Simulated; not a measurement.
**SiO2: the cell at several levels of theory**

The task here is to estimate one member of a computed series from the others.

The runs shown are made with an electronic-structure code. PAW datasets, plane waves, zero pressure. No spin polarisation and no zero-point or thermal motion.

## The structure to begin with

It is trigonal, P3_121 (No. 152); conventional cell a = 4.916 Å, c = 5.409 Å, 12.58 Å³ an atom. Around Si lie 4 O at 1.61 Å; around O lie 2 Si at 1.61 Å.

The structure in full:

```
Si O
1.0
     4.91580    0.00000    0.00000
    -2.45790    4.25721    0.00000
     0.00000    0.00000    5.40910
Si O
3 6
Cartesian
  2.6068 0.0000 1.8030
  -1.3034 2.2576 3.6061
  1.1545 1.9996 0.0000
  -0.2994 1.7633 4.7654
  1.0805 3.1163 1.1594
  -0.7811 3.6348 2.9624
  1.6768 0.6224 0.6437
  2.1585 2.4939 4.2497
  3.5384 1.1409 2.4467
```

The first run:

The input, input.yaml:

```yaml
crystal:
  lattice:
    - [4.9158, 0.0, 0.0]
    - [-2.4579, 4.2572076799, 0.0]
    - [0.0, 0.0, 5.4091]
  atoms:
    - { symbol: Si, position: [0.5303, 0.0, 0.3333333333] }
    - { symbol: Si, position: [0.0, 0.5303, 0.6666666667] }
    - { symbol: Si, position: [0.4697, 0.4697, 0.0] }
    - { symbol: O, position: [0.1462, 0.4142, 0.881] }
    - { symbol: O, position: [0.5858, 0.732, 0.2143333333] }
    - { symbol: O, position: [0.268, 0.8538, 0.5476666667] }
    - { symbol: O, position: [0.4142, 0.1462, 0.119] }
    - { symbol: O, position: [0.732, 0.5858, 0.7856666667] }
    - { symbol: O, position: [0.8538, 0.268, 0.4523333333] }
kpoints:
  mp_grid: { grid: [6, 6, 4] }
hamiltonian:
  xc: pbe
scf:
  occupations: { method: fermi_dirac, width: 0.02 }
relax:
  f_tol: 0.005
  cell: {}
```

On the command line:

```console
$ dft run input.yaml --threads 8 --pin off --max-ram 20275MiB --backend cpu --events-out ev --progress --plain --runs-dir out
```

Among the steps run: Relaxing with PBE; Relaxation with r2SCAN; Relaxing with PBEsol; Relaxing with LDA.

One of the session's tables, all rows but one given; the rest of the session is left out.

| level | a (Å) | c (Å) | volume (Å³/atom) |
| --- | --- | --- | --- |
| PBE | 5.018 | 5.509 | 13.350 |
| r2SCAN | 4.920 | 5.415 | 12.612 |
| PBEsol | ? | ? | ? |
| LDA | 4.867 | 5.366 | 12.230 |

**Question.** Estimate the row for PBEsol.

As computed: a (Å): 4.953; c (Å): 5.444; volume (Å³/atom): 12.851. In the column «a (Å)» it lies between r2SCAN (4.920) and PBE (5.018).

In words: The first relaxation changed the volume by +6.1 % from the start. LDA gives the smallest cell and PBE the largest; they differ by 9.2 % in volume, a mean of 3.0 % in length.

Wall-clock times with 9 atoms in the input: PBEsol relaxation, 15 s; PBE relaxation, 22 s; LDA relaxation, 24 s; r2SCAN relaxation, 30 s. They ran on 8 threads of Intel Xeon at 2.5 GHz (Skylake/Cascade Lake). Each time covers all that its run computed. The hosts were shared, so the times are rough. The program was a development build.
